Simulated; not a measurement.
# ZrO2 (Fm-3m): settings compared, part 2 of 2

The steps go on from the part before.

### 3 Relaxation of cell and atoms, RPBE+D4

The input, input.yaml:

```yaml
crystal:
  lattice:
    - [0.0, 2.5450727058, 2.5450727058]
    - [2.5450727058, 0.0, 2.5450727058]
    - [2.5450727058, 2.5450727058, 0.0]
  atoms:
    - { symbol: Zr, position: [0.0, 0.0, 0.0] }
    - { symbol: O, position: [0.75, 0.75, 0.75] }
    - { symbol: O, position: [0.25, 0.25, 0.25] }
hamiltonian:
  xc: rpbe
  pseudopotentials: { kind: paw }
  dispersion: d4
kpoints:
  mp_grid: { grid: [9, 9, 9] }
scf:
  occupations: { method: fermi_dirac, width: 0.05 }
output:
  forces: true
  stress: true
  write_density: true
  write_potential: true
  elf: true
  volumetric_format: npy
relax:
  f_tol: 0.01
  max_steps: 40
  cell: { stress_tol: 0.05 }
```

Potentials or basis: built-in PAW.

The run is started by

```console
dft run input.yaml --threads 2 --pin off --max-ram 5632MiB --backend cpu --events-out ev --progress --plain --runs-dir out
```

The log of the run:

```text
Warning: RAYON_NUM_THREADS=2 ignored (pool sized by the plan → 2); use --threads N
Engine: dft, aarch64-unknown-linux-gnu
Pseudopotentials: kind: paw
Pseudopotential: Zr, paw, valence charge 12, recommended cutoff 420 eV (normal), Zr.paw
Pseudopotential: O, paw, valence charge 6, recommended cutoff 420 eV (normal), O.paw
Functional definition: RPBE
  parameter kappa = 0.804
  parameter beta = 0.06672455060314922
  exchange = rpbe_x(kappa = kappa, mu = beta*pi^2/3)
  correlation = pbe_c(beta = beta)
Crystal: 3 atoms, lattice volume = 32.971 Å³
Basis set: ecut = 420 eV, 645 PW (Γ), exchange–correlation on 50×50×50 points (8 copies of the dense FFT grid, shifted against one another)
Bands: 16, of which v1, the nominal top of the filled ones, is band 12 counted from 1 (11 counted from 0)
Symmetry: 48 space group operations
Space group: Fm-3m (ITA 225), of the structure as read, at distance tolerance 3.2e-5 Å
k-points: 35 of 729
Non-local potential: Zr, projectors of the file, l = 0: 3, l = 1: 2, l = 2: 2, l = 3: 2
Non-local potential: O, projectors of the file, l = 0: 2, l = 1: 2, l = 2: 1
PAW form: soft (Blöchl's): semilocal exchange-correlation on the pseudo side does not see the compensation charge
PAW frozen core: Zr, regenerated for the run's functional, and the local potential with it (the file was generated under x = pbe(κ = 0.804, μ = 0.2195149727645171), c = pbe(β = 0.06672455060314922))
PAW frozen core: O, regenerated for the run's functional, and the local potential with it (the file was generated under x = pbe(κ = 0.804, μ = 0.2195149727645171), c = pbe(β = 0.06672455060314922))
PAW one-centre angular grid: Zr, 590 points (default); XC on 64 Gauss nodes
[... 35 lines left out ...]
  E_kinetic    = 689.106255
  E_local      = -1139.134589  (includes V_loc(G=0)·N_el)
  E_nonlocal   = 168.549490
  E_hartree    = 377.428162
  E_xc         = -313.287788
  E_vxc        = -383.643673  (∫ρ·V_xc dr)
  E_paw        = -3278.048087  (= ΣΔE_a)
  E_vpaw       = -148.044966  (= ΣTr[D̂ρ^β])
  E_aug_tail   = 0.004976  (compensation charges beyond the density's cutoff)
  E_ewald      = -1838.446312
  E_disp       = -1.312605  (pairwise vdW)
  E_core_change = -0.119430  (= ΣΔE_core)
  E_smearing   = -0.000000  (= −TS)
  E_closure    = 0.000000  (closes the sum)
  Σ components = -5335.259926   (vs F -5335.259926, Δ=0.00e0)
--- Forces (eV/Å), atoms counted from 1 ---
  atom   1  Zr    -0.00000000     0.00000000     0.00000000
  atom   2  O      0.00000000    -0.00000000    -0.00000000
  atom   3  O      0.00000000     0.00000000     0.00000000
  max |Σ_I F_I| component: 4.63e-18 eV/Å
--- Stress (GPa, compression-positive) ---
        0.025796      -0.000000       0.000000
        0.000000       0.025796       0.000000
        0.000000      -0.000000       0.025796
  P = ⅓ Tr σ = 0.0258 GPa (0.258 kbar)
--- Band table (eV; the first three rows and the last of 35) ---
  k-point 0: bands = ["-35.8547", "-13.6690", "-13.6690", "-13.6690", "-5.9892", "-3.4652", "7.0649", "7.0649", "7.0649", "11.7579", "11.7579", "11.7579", "15.6911", "15.6911", "19.0531", "21.6317"]
  k-point 1: bands = ["-35.8493", "-13.7578", "-13.6771", "-13.6771", "-5.8169", "-3.5893", "7.1848", "7.1848", "7.3983", "11.4655", "11.5349", "11.5349", "15.9209", "15.9209", "19.4411", "21.2070"]
  k-point 2: bands = ["-35.8355", "-13.9700", "-13.6978", "-13.6978", "-5.4151", "-3.8420", "7.4936", "7.4936", "8.2293", "10.8337", "11.0989", "11.0989", "16.3102", "16.3102", "19.3848", "21.0719"]
  k-point 34: bands = ["-35.7938", "-14.1845", "-14.0753", "-13.8345", "-4.3214", "-4.2301", "7.4739", "7.8722", "9.6392", "10.0544", "11.0152", "11.9398", "16.7148", "16.8897", "18.5440", "18.7512"]
--- Relaxed structure (1 steps of the walk, 1 accepted, 1 SCFs on fresh bases) ---
  F+E_penalty+E_count = -5335.25992613 eV   max|allowed force component| = 1.879e-18 eV/Å   (the final SCF, on the basis selected at the relaxed cell)
  cell:  # Å, volume = 32.9709 Å³
    - [0.0, 2.5450727058, 2.5450727058]
    - [2.5450727058, 0.0, 2.5450727058]
    - [2.5450727058, 2.5450727058, 0.0]
  atoms:
    - { symbol: Zr, position: [0.0, 0.0, 0.0] }
    - { symbol: O, position: [0.75, 0.75, 0.75] }
    - { symbol: O, position: [0.25, 0.25, 0.25] }
```

Wall time 2.7 s (2 threads of Arm Neoverse V1, shared host); peak memory 0.31 GiB.

Results:

| Item | Value |
| --- | --- |
| Free energy | -5335.2599 eV |
| Energy gained by relaxing | 0.0 meV/atom |
| Ionic steps | 2 |
| Pressure after relaxing | 0.0 GPa |
| Band gap on the k mesh | 3.46 eV, indirect (least direct gap 3.93 eV) |

Final structure:
```yaml
crystal:
  lattice:
    - [0.00000, 2.54507, 2.54507]
    - [2.54507, 0.00000, 2.54507]
    - [2.54507, 2.54507, 0.00000]
  atoms:
    - { symbol: Zr, position: [0.00000, 0.00000, 0.00000] }
    - { symbol: O, position: [0.75000, 0.75000, 0.75000] }
    - { symbol: O, position: [0.25000, 0.25000, 0.25000] }
```

Levels at points of the mesh, in eV from the valence-band top:
| k point | band 8 | band 9 | band 10 | band 11 | band 12 | band 13 | band 14 | band 15 | band 16 |
| --- | --- | --- | --- | --- | --- | --- | --- | --- | --- |
| (0.00, 0.00, 0.00) | -5.17 | -5.17 | -0.48 | -0.48 | -0.48 | 3.46 | 3.46 | 6.82 | 9.40 |

Caveat: odd divisions of the mesh miss points on the zone boundary, where band edges often lie, so the gap on the mesh can be too wide; the plane-wave basis is chosen anew once the cell has moved, so the energies of steps on either side of that aren't comparable; the pressure holds a Pulay correction of +0.6 GPa for the finite cutoff; the PAW data sets come from PBE, with cores solved anew for the run's functional, which leaves a small shift of forces and pressure. A k mesh can miss the band edges.

### 4 Relaxation of cell and atoms, revPBE+D3(BJ)

input.yaml, as its differences from that of step 3:

```diff
@@ -10,5 +10,5 @@
 hamiltonian:
-  xc: rpbe
+  xc: revpbe
   pseudopotentials: { kind: paw }
-  dispersion: d4
+  dispersion: d3bj
 kpoints:
@@ -20,6 +20,2 @@
   stress: true
-  write_density: true
-  write_potential: true
-  elf: true
-  volumetric_format: npy
 relax:
```

Potentials or basis: built-in PAW.

The run is started by

```console
dft run input.yaml --threads 2 --pin off --max-ram 5632MiB --backend cpu --events-out ev --progress --plain --runs-dir out
```

The log of the run:

```text
Warning: RAYON_NUM_THREADS=2 ignored (pool sized by the plan → 2); use --threads N
[... 4 set-up lines as earlier in the session ...]
Functional definition: revPBE
  parameter kappa = 1.245
[... 1 set-up line as earlier in the session ...]
  exchange = pbe_x(kappa = kappa, mu = beta*pi^2/3)
[... 1 set-up line as earlier in the session ...]
Crystal: 3 atoms, lattice volume = 32.971 Å³
Basis set: ecut = 420 eV, 645 PW (Γ), exchange–correlation on 50×50×50 points (8 copies of the dense FFT grid, shifted against one another)
Bands: 16, of which v1, the nominal top of the filled ones, is band 12 counted from 1 (11 counted from 0)
[... 2 set-up lines as earlier in the session ...]
k-points: 35 of 729
[... 9 set-up lines as earlier in the session ...]
Functional: x = revpbe(κ = 1.245, μ = 0.2195149727645171), c = pbe(β = 0.06672455060314922)
SCF iter   1: F=—  HF=-5332.566837 eV  |F-HF|=—  |Δ(HF+E_count)|=         —  Δρ=3.49e-3  dr2=3.51e-3  ethr=1.77e-3  ⟨swp⟩=5.5  Hψ=2575  notcnv=0
[... 41 lines left out ...]
Harris-Foulkes:  -5332.566846 eV  (|F-HF|=5.09e-11)
Internal energy: -5332.566846 eV  (E = F + TS)
E sigma→0 (E₀):  -5332.566846 eV
Fermi energy:    14.015989 eV
--- Per-component energies (eV) ---
  E_band       = -57.815479
  E_kinetic    = 689.086347
  E_local      = -1136.974969  (includes V_loc(G=0)·N_el)
  E_nonlocal   = 169.238204
  E_hartree    = 376.494934
  E_xc         = -313.035413
  E_vxc        = -383.584228  (∫ρ·V_xc dr)
  E_paw        = -3275.439569  (= ΣΔE_a)
  E_vpaw       = -148.575669  (= ΣTr[D̂ρ^β])
  E_aug_tail   = 0.004986  (compensation charges beyond the density's cutoff)
  E_ewald      = -1840.336721
  E_disp       = -1.517816  (pairwise vdW)
  E_core_change = -0.086828  (= ΣΔE_core)
  E_smearing   = -0.000000  (= −TS)
  E_closure    = 0.000000  (closes the sum)
  Σ components = -5332.566846   (vs F -5332.566846, Δ=0.00e0)
--- Forces (eV/Å), atoms counted from 1 ---
  atom   1  Zr    -0.00000000     0.00000000     0.00000000
  atom   2  O     -0.00000000    -0.00000000    -0.00000000
  atom   3  O      0.00000000     0.00000000     0.00000000
  max |Σ_I F_I| component: 4.63e-18 eV/Å
--- Stress (GPa, compression-positive) ---
       -0.024352       0.000000      -0.000000
        0.000000      -0.024352       0.000000
       -0.000000      -0.000000      -0.024352
  P = ⅓ Tr σ = -0.0244 GPa (-0.244 kbar)
--- Relaxed structure (3 steps of the walk, 3 accepted, 1 SCFs on fresh bases) ---
  F+E_penalty+E_count = -5332.56684587 eV   max|allowed force component| = 5.011e-18 eV/Å   (the final SCF, on the basis selected at the relaxed cell)
  cell:  # Å, volume = 32.8694 Å³
    - [7.424116282304902e-35, 2.5424583865152695, 2.5424583865152695]
    - [2.5424583865152695, 1.5923037602798716e-35, 2.5424583865152695]
    - [2.5424583865152695, 2.5424583865152695, -1.8112455273183541e-35]
  atoms:
    - { symbol: Zr, position: [-4.536596030608914e-37, 1.9090652979485503e-37, 4.144519179094746e-36] }
    - { symbol: O, position: [0.7499999999999999, 0.7499999999999999, 0.7499999999999999] }
    - { symbol: O, position: [0.24999999999999997, 0.24999999999999997, 0.24999999999999997] }
```

Run time: 2.8 s. Hardware: 2 threads of Arm Neoverse V1, shared host; peak memory 0.3 GiB.

Results:

| Item | Value |
| --- | --- |
| Free energy | -5332.5668 eV |
| Relaxed volume | 10.96 Å³/atom |
| Relaxed cell | a = 3.596 Å, b = 3.596 Å, c = 3.596 Å, α = 60.00°, β = 60.00°, γ = 60.00° |
| Space group after relaxing (to 0.05 Å) | Fm-3m (No. 225) |
| Energy gained by relaxing | 0.1 meV/atom |
| Ionic steps | 4 |
| Pressure after relaxing | 0.0 GPa |
| Band gap on the k mesh | 3.45 eV |

Step by step:
| step | energy change (eV) | largest force (eV/Å) | volume (Å³) |
| --- | --- | --- | --- |
| 1 | 0.0000 | 0.0000 | 32.97 |
| 2 | -0.0007 | 0.0000 | 32.85 |
| 3 | -0.0006 | 0.0000 | 32.87 |
| 4 | -0.0002 | 0.0000 | 32.87 |

Final structure:
```yaml
crystal:
  lattice:
    - [0.00000, 2.54246, 2.54246]
    - [2.54246, 0.00000, 2.54246]
    - [2.54246, 2.54246, 0.00000]
  atoms:
    - { symbol: Zr, position: [0.00000, 0.00000, 0.00000] }
    - { symbol: O, position: [0.75000, 0.75000, 0.75000] }
    - { symbol: O, position: [0.25000, 0.25000, 0.25000] }
```

Caveat: odd divisions of the mesh miss points on the zone boundary, where band edges often lie, so the gap on the mesh can be too wide; the plane-wave basis is chosen anew once the cell has moved, so the energies of steps on either side of that aren't comparable; the pressure holds a Pulay correction of +0.6 GPa for the finite cutoff; the PAW data sets come from PBE, with cores solved anew for the run's functional, which leaves a small shift of forces and pressure. A k mesh can miss the band edges.

### 5 Relaxation of cell and atoms, revPBE+D4

input.yaml, as its differences from that of step 4:

```diff
@@ -12,3 +12,3 @@
   pseudopotentials: { kind: paw }
-  dispersion: d3bj
+  dispersion: d4
 kpoints:
@@ -20,2 +20,6 @@
   stress: true
+  write_density: true
+  write_potential: true
+  elf: true
+  volumetric_format: npy
 relax:
```

The run is started by

```console
dft run input.yaml --threads 2 --pin off --max-ram 5632MiB --backend cpu --events-out ev --progress --plain --runs-dir out
```

It took 4.5 s on 2 threads of Arm Neoverse V1, shared host; peak memory 0.31 GiB.

Results (log left out):

```
Free energy                            : -5332.2551 eV
Relaxed volume                         : 10.95 Å³/atom
Relaxed cell                           : a = 3.595 Å, b = 3.595 Å, c = 3.595 Å, α = 60.00°, β = 60.00°, γ = 60.00°
Space group after relaxing (to 0.05 Å) : Fm-3m (No. 225)
Energy gained by relaxing              : 0.1 meV/atom
Ionic steps                            : 4
Pressure after relaxing                : 0.0 GPa
Band gap on the k mesh                 : 3.45 eV, indirect (least direct gap 3.93 eV)
```

Step by step:
| step | energy change (eV) | largest force (eV/Å) | volume (Å³) |
| --- | --- | --- | --- |
| 1 | 0.0000 | 0.0000 | 32.97 |
| 2 | -0.0008 | 0.0000 | 32.84 |
| 3 | -0.0008 | 0.0000 | 32.86 |
| 4 | -0.0002 | 0.0000 | 32.86 |

Final structure:
```cif
data_structure
_symmetry_space_group_name_H-M 'P 1'
_symmetry_Int_Tables_number 1
_cell_length_a 3.5951
_cell_length_b 3.5951
_cell_length_c 3.5951
_cell_angle_alpha 60.000
_cell_angle_beta 60.000
_cell_angle_gamma 60.000
_cell_volume 32.86
loop_
_atom_site_label
_atom_site_type_symbol
_atom_site_fract_x
_atom_site_fract_y
_atom_site_fract_z
_atom_site_occupancy
Zr1 Zr 0.00000 0.00000 0.00000 1
O1 O 0.75000 0.75000 0.75000 1
O2 O 0.25000 0.25000 0.25000 1
```

Levels at points of the mesh, in eV from the valence-band top:
```tsv
k point	band 9	band 10	band 11	band 12	band 13	band 14	band 15	band 16
(0.00, 0.00, 0.00)	-5.19	-0.48	-0.48	-0.48	3.45	3.45	6.79	9.44
```

Caveat: odd divisions of the mesh miss points on the zone boundary, where band edges often lie, so the gap on the mesh can be too wide; the plane-wave basis is chosen anew once the cell has moved, so the energies of steps on either side of that aren't comparable; the pressure holds a Pulay correction of +0.6 GPa for the finite cutoff; the PAW data sets come from PBE, with cores solved anew for the run's functional, which leaves a small shift of forces and pressure. A hybrid or GW would open this gap; revPBE tends to underestimate it.

### 6 Overview

```csv
level,gap on the mesh (eV),pressure (GPa),relaxed volume (Å³/atom)
RPBE+D3(BJ),3.64,0.0,10.29
RPBE+D4,3.46,0.0,10.99
revPBE+D3(BJ),3.45,0.0,10.96
revPBE+D4,3.45,0.0,10.95
```

Alike in all rows: task relaxation of cell and atoms; potentials or basis built-in PAW; no spin polarisation; cell relaxed; k mesh 9 × 9 × 9; cutoff (eV) 420; smearing fermi-dirac 0.05 eV.

Caveats: odd divisions of the mesh miss points on the zone boundary, where band edges often lie, so the gap on the mesh can be too wide; the plane-wave basis is chosen anew once the cell has moved, so the energies of steps on either side of that aren't comparable; the PAW data sets come from PBE, with cores solved anew for the run's functional, which leaves a small shift of forces and pressure.

Total energies depend on the potentials used, so only differences within one code and one set of settings carry meaning.
